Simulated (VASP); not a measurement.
The system is ZrIr2.

```xyz
6
Lattice="0.0000 3.6795 3.6795 3.6795 0.0000 3.6795 3.6795 3.6795 0.0000" Properties=species:S:1:pos:R:3 pbc="T T T"
Zr    3.6795    3.6795    3.6795
Zr    5.5192    5.5192    5.5192
Ir    0.9199    0.9199    0.9199
Ir    0.9199    2.7596    2.7596
Ir    2.7596    2.7596    0.9199
Ir    2.7596    0.9199    2.7596
```

| Quantity | Value |
| --- | --- |
| Program | VASP 6.6.1 |
| Task | relaxation of cell and atoms |
| Functional | PBE |
| Potentials or basis | VASP PAW PBE potentials, release 64 (Zr_sv, Ir) |
| Cutoff | 600 eV |
| k mesh | 4 × 4 × 4 |
| Occupations | gaussian, width 0.1 eV |
| Spin | no spin polarisation |

At the start: pressure 7.0 GPa; volume 16.61 Å³/atom.

Question: Where does the relaxation end?

Answer: Over 3 steps the energy falls by 9.5 meV/atom and the volume is 17.07 Å³/atom (+2.8 %); space group Fd-3m (No. 227, to 0.05 Å).

The path:
| step | energy change (eV) | largest force (eV/Å) | pressure (GPa) | volume (Å³) |
| --- | --- | --- | --- | --- |
| 1 | 0.0000 | 0.0000 | 7.02 | 99.63 |
| 2 | 0.3787 | 0.0000 | -15.87 | 110.49 |
| 3 | -0.0571 | 0.0000 | -0.20 | 102.40 |

Final structure:
```
Zr Ir
1.0
     0.00000    3.71328    3.71328
     3.71328    0.00000    3.71328
     3.71328    3.71328    0.00000
Zr Ir
2 4
Direct
  0.50000 0.50000 0.50000
  0.75000 0.75000 0.75000
  0.12500 0.12500 0.12500
  0.62500 0.12500 0.12500
  0.12500 0.12500 0.62500
  0.12500 0.62500 0.12500
```

Caveat: the k mesh is coarse (spacing up to 0.37 Å⁻¹), so the values aren't converged.

The PBE cell relaxation behind this (6 atoms in its input) needed 2.8 min on one MPI rank of Intel Xeon Platinum 8488C (Sapphire Rapids). The command was `mpirun -np 1 vasp_std > vasp.out`. The host was shared, so the time is rough.
